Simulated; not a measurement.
A plane-wave DFT run (scalar-relativistic PAW potentials unless the input names others): input and command.

```yaml
crystal:
  lattice:
    - [0.0, 2.2426094943, 2.2426094943]
    - [2.2426094943, 0.0, 2.2426094943]
    - [2.2426094943, 2.2426094943, 0.0]
  atoms:
    - { symbol: Nb, position: [0.5, 0.5, 0.5] }
    - { symbol: C, position: [0.0, 0.0, 0.0] }
basis:
  ecutwfc: 420
kpoints:
  mp_grid: { grid: [16, 16, 16] }
hamiltonian:
  xc: pbe
  hubbard: { sites: [{ species: Nb, l: d, u_eff: 40.0 }] }
scf:
  occupations: { method: gaussian, width: 0.1 }
  max_iter: 75
output:
  forces: true
  eigenvalues: true
  stress: true
```

```bash
dft run input.yaml --threads 1 --pin off --max-ram 2560MiB --backend cpu --events-out ev --progress --plain --runs-dir out
```

Abridged log:
```
Basis set: ecut = 420 eV, 459 PW (Γ), exchange–correlation on 48×48×48 points (8 copies of the dense FFT grid, shifted against one another)
Bands: 13, of which v1, the nominal top of the filled ones, is band 9 counted from 1 (8 counted from 0)
Symmetry: 48 space group operations
k-points: 145 of 4096
SCF iter   1: F=—  HF=-4764.074800 eV  |F-HF|=—  |Δ(HF+E_count)|=         —  Δρ=2.51e-1  dr2=2.05e1  ethr=3.10e-3  ⟨swp⟩=5.0  Hψ=9267  notcnv=0
SCF iter   2: F=—  HF=-4762.345643 eV  |F-HF|=—  |Δ(HF+E_count)|=    1.73e0  Δρ=1.50e-1  dr2=7.38e0  ethr=3.10e-3  ⟨swp⟩=3.0  Hψ=5270  notcnv=0  defer=48
SCF iter   3: F=—  HF=-4761.152298 eV  |F-HF|=—  |Δ(HF+E_count)|=    1.19e0  Δρ=2.95e-2  dr2=1.18e-1  ethr=3.10e-3  ⟨swp⟩=4.4  Hψ=6343  notcnv=0  defer=44
SCF iter   4: F=—  HF=-4761.217341 eV  |F-HF|=—  |Δ(HF+E_count)|=   6.50e-2  Δρ=1.45e-2  dr2=7.07e-2  ethr=6.94e-4  ⟨swp⟩=3.1  Hψ=4758  notcnv=0  defer=24
SCF iter   5: F=—  HF=-4761.354777 eV  |F-HF|=—  |Δ(HF+E_count)|=   1.37e-1  Δρ=7.64e-3  dr2=1.15e-2  ethr=4.16e-4  ⟨swp⟩=4.0  Hψ=5163  notcnv=0  defer=22
SCF iter   6: F=—  HF=-4761.945013 eV  |F-HF|=—  |Δ(HF+E_count)|=   5.90e-1  Δρ=1.98e-2  dr2=2.40e-2  ethr=6.75e-5  ⟨swp⟩=5.2  Hψ=7540  notcnv=0  defer=24  recentre
SCF iter   7: F=—  HF=-4761.408657 eV  |F-HF|=—  |Δ(HF+E_count)|=   5.36e-1  Δρ=8.31e-3  dr2=3.56e-3  ethr=6.75e-5  ⟨swp⟩=4.6  Hψ=6642  notcnv=0  defer=43
SCF iter   8: F=—  HF=-4761.365874 eV  |F-HF|=—  |Δ(HF+E_count)|=   4.28e-2  Δρ=1.01e-2  dr2=5.31e-3  ethr=2.10e-5  ⟨swp⟩=3.6  Hψ=4685  notcnv=0  defer=31
   ...
SCF iter  31: F=—  HF=-4761.109458 eV  |F-HF|=—  |Δ(HF+E_count)|=   6.80e-2  Δρ=5.73e-3  dr2=2.20e-3  ethr=5.88e-6  ⟨swp⟩=4.3  Hψ=15669  notcnv=0
Mixer restart at iter 31: flushing history
iteration 31: the SCF's residuals had fallen too slowly under its mixing. It goes on by minimising its free energy, and can end on another state than longer mixing would; under `scf.algorithm: density_mixing` no SCF does so, but by `scf.convergence.dm_fallback`
SCF iter  32: F=—  HF=-4763.205135 eV  |F-HF|=—  |Δ(HF+E_count)|=    2.10e0  Δρ=5.18e-2  dr2=7.48e-1  ethr=5.88e-6  ⟨swp⟩=4.5  Hψ=26309  notcnv=0
SCF iter  33: F=—  HF=-4776.717302 eV  |F-HF|=—  |Δ(HF+E_count)|=    1.35e1  Δρ=2.81e-2  dr2=1.37e-1  ethr=5.88e-6  ⟨swp⟩=7.4  Hψ=25054  notcnv=0
SCF iter  34: F=—  HF=-4776.703280 eV  |F-HF|=—  |Δ(HF+E_count)|=   1.40e-2  Δρ=6.34e-3  dr2=9.25e-3  ethr=5.88e-6  ⟨swp⟩=4.6  Hψ=14638  notcnv=0
SCF iter  35: F=—  HF=-4776.700616 eV  |F-HF|=—  |Δ(HF+E_count)|=   2.66e-3  Δρ=1.96e-4  dr2=5.34e-6  ethr=5.88e-6  ⟨swp⟩=4.8  Hψ=12139  notcnv=0
SCF iter  36: F=—  HF=-4776.700618 eV  |F-HF|=—  |Δ(HF+E_count)|=   2.18e-6  Δρ=2.52e-5  dr2=7.14e-8  ethr=5.88e-10  ⟨swp⟩=7.2  Hψ=11749  notcnv=0
SCF iter  37: F=-4776.700618 eV  HF=-4776.700618 eV  |F-HF|=5.05e-10  |Δ(HF+E_count)|=   2.74e-8  Δρ=1.87e-6  dr2=6.22e-10  ethr=4.20e-10  ⟨swp⟩=4.0  Hψ=7730  notcnv=0
SCF iter  38: F=-4776.700618 eV  HF=-4776.700618 eV  |F-HF|=5.03e-10  |Δ(HF+E_count)|=  9.09e-13  Δρ=1.86e-6  dr2=6.21e-10  ethr=3.66e-12  ⟨swp⟩=2.7  Hψ=8081  notcnv=0
SCF 1 converged in 38 iterations: F = -4776.700618 eV  dr2 = 6.21e-10
SCF converged after 38 iterations
Free energy (F): -4776.700618 eV
Harris-Foulkes:  -4776.700618 eV  (|F-HF|=5.03e-10)
Internal energy: -4776.697763 eV  (E = F + TS)
E sigma→0 (E₀):  -4776.699190 eV
Entropy (-TS):   -0.002855 eV (-1.428 meV/atom)
Fermi energy:    19.783009 eV
--- Forces (eV/Å), atoms counted from 1 ---
  atom   1  Nb     0.00000000     0.00000000     0.00000000
  atom   2  C      0.00000000     0.00000000     0.00000000
--- Stress (GPa, compression-positive) ---
      160.369866       0.000000       0.000000
        0.000000     160.369866       0.000000
        0.000000       0.000000     160.369866
  P = ⅓ Tr σ = 160.3699 GPa (1603.699 kbar)
Occupation matrices written to <dir>
```

Problem. What should be changed?

Solution. The fault is an enormous or negative U (hamiltonian.hubbard: not typed → {"sites": [{"species": "Nb", "l": "d", "u_eff": 40.0}]}, the first being the value of the sound run). Setting it back cures it. The run converged all the same, with an energy at zero smearing 13.8 eV/atom above the reference's (the Hamiltonian itself differs), pressure 160.37 GPa, largest force 0.000 eV/Å, no gap on the mesh, so convergence alone doesn't show that an input is right. A reference run on usual settings, whose relaxation ended at this geometry, converged, and the end of its own relaxation has pressure -0.04 GPa, largest force 0.000 eV/Å, no gap on the mesh.

Time: 31 s on 1 thread of Arm Neoverse V2, on a shared host, peak memory 0.38 GiB.